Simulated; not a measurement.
Energy, volume and coordination in TaS2

Level of theory: DFT PBE, scalar-relativistic, plane waves, PAW. All cells share a 420 eV cutoff and Γ-centred k meshes spaced at most about 0.3 Å⁻¹ (about 0.25 or finer for metals, 2π included). No spin polarisation.

All energies are static (0 K, no zero-point motion). Rows are sorted by volume; energies count from the lowest form computed. Coordination counts S atoms around Ta (those within 1.25 times the shortest such distance or 1.15 times the sum of covalent radii). The table shows 6 of 20 forms computed.

| row | form | source | atoms | coordination | V (Å³/atom) | gap on mesh (eV) | ΔE (meV/atom) |
| --- | --- | --- | --- | --- | --- | --- | --- |
| 1 | I4/mmm | invented | 3 | Ta 8 | 20.5 | 0 | 329 |
| 2 | R3m | Materials Project | 6 | Ta 6 | 21.6 | 0 | 7 |
| 3 | P6_3/mmc | Materials Project, matches COD | 6 | Ta 6 | 22.5 | 0 | 0 |
| 4 | 3R molybdenite type, R3m | Materials Project | 3 | Ta 6 | 22.5 | 0 | 0 |
| 5 | P4/mmm | invented | 3 | Ta 8 | 22.7 | 0 | ? |
| 6 | P4_2/nmc | invented | 6 | Ta 4 | 29.0 | 0 | 443 |

The cell of row 5:

```xyz
3
Lattice="3.0482 0.0000 0.0000 0.0000 3.0482 0.0000 0.0000 0.0000 7.3359" Properties=species:S:1:pos:R:3 pbc="T T T"
Ta    0.0000    0.0000    0.0000
S     1.5241    1.5241    1.4847
S     1.5241    1.5241    5.8512
```

Problem. Estimate the missing energy, and say where the row ranks.

Solution. 0.33 eV/atom, which puts it level, within the accuracy, with row 1 and below row 6. Counting S atoms around Ta, row 5 has Ta 8 and the lowest form (row 4) has Ta 6.

The Crystallography Open Database (COD) lists a cell that the form in P6_3/mmc (No. 194) matches; that form lies 0 meV/atom higher at this level, which the functional's error, temperature, pressure or magnetic order may reverse in nature.

For metals, differences of a few meV/atom aren't resolved. Weakly bound directions are ill-defined at this level, which has no dispersion term (R3m at 22.5 Å³/atom, P6_3/mmc, R3m at 21.6 Å³/atom, I4/mmm, P4/mmm and others), and this can change margins and order among such cells. Spin–orbit coupling, which can matter for Ta, is left out. In R3m at 22.5 Å³/atom, I4/mmm, P4/mmm an odd number of electrons in the primitive cell allows no gap without spin; a larger cell or a magnetic state could open one. A magnetic state wasn't ruled out in cells without spin, among them R3m at 22.5 Å³/atom, I4/mmm, P4/mmm. Cells relaxed within their symmetry can be saddle points. Some candidate types were left out of the draw beforehand, so a known form may be missing.

Six-coordinate Ta is clearly favoured over the four- and eight-coordinate alternatives, while density is a poor guide to energy: the most compact cell, I4/mmm, lies far above the layered ground forms. In the molybdenite-type structures, trigonal-prismatic coordination lowers a mainly dz² band that the single d electron of Ta(IV) half fills, which accounts for both the preference for this site and the metallicity. The tie between rows 3 and 4 fits two stackings of the same layer.

The P4/mmm cell is also layered, with a square Ta net between two square S nets and sulphur facing sulphur across an open gap. Eight-coordination here stretches the Ta–S bonds and crowds the sulphide ions within the slab, probably the main source of its penalty. Its near-degeneracy with I4/mmm suggests that both contain much the same slab and differ mainly in stacking. At the other extreme, four-coordinate Ta has too few Ta–S bonds to compete. Cells this small cannot show the charge-density-wave distortions known in TaS2.
